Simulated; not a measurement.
## NbIr: hydrostatic pressure series

Level of theory: DFT r2SCAN, scalar-relativistic, plane waves, PAW. (500 eV cutoff, 14×14×12 k-mesh, Gaussian smearing of 0.10 eV, no spin polarisation)

Reference structure (relaxed):

```
Nb Ir
1.0
     2.86133    0.00000    0.00000
     0.00000    2.86133    0.00000
     0.00000    0.00000    3.86952
Nb Ir
1 1
Direct
  0.50000 0.50000 0.50000
  0.00000 0.00000 0.00000
```

Cell and atoms are relaxed at each pressure within the symmetry of the start, at zero temperature, so transitions that lower the symmetry aren't seen. The k-mesh given is that at zero pressure and may differ at others. a, b and c are the lengths of the cell vectors above. ΔH is E + PV over the energy at zero pressure.

Spin–orbit coupling is left out, which can shift energies with elements as heavy as these.

```
P (GPa) V (Å³/atom) V/V0  a (Å) b (Å) c (Å)  ΔH (eV/atom)
     -2        15.96  1.007  2.869  2.869  3.878        -0.198
      0        15.84  1.000  2.861  2.861  3.870         0.000
      2        15.73  0.993  2.854  2.854  3.861         0.197
      5            ?      ?      ?      ?      ?             ?
     10        15.31  0.967  2.827  2.827  3.831         0.972
     20            ?      ?      ?      ?      ?             ?
     40        14.13  0.892  2.746  2.746  3.747         3.721
```

**Question.** What stands in the row for 5 GPa?

**Answer.** V 15.56 Å³/atom; V/V0 0.983; a 2.844 Å; b 2.844 Å; c 3.850 Å; ΔH 0.490 eV/atom.

**Question.** What stands in the row for 20 GPa?

**Answer.** V 14.87 Å³/atom; V/V0 0.939; a 2.798 Å; b 2.798 Å; c 3.798 Å; ΔH 1.913 eV/atom.

Cost: 7 of the runs behind this (inputs of 2 atoms) took 34 s to 1.8 min of wall time each (median 48 s), on one thread of Arm Neoverse V1 (where recorded). Of these: r2SCAN cell relaxation, 1.8 min. Launch command of the longest: `dft run input.yaml --threads 1 --pin off --max-ram 2560MiB --backend cpu --events-out ev --progress --plain --runs-dir out`. Some hosts were shared, so the times are rough. The program was a development build.
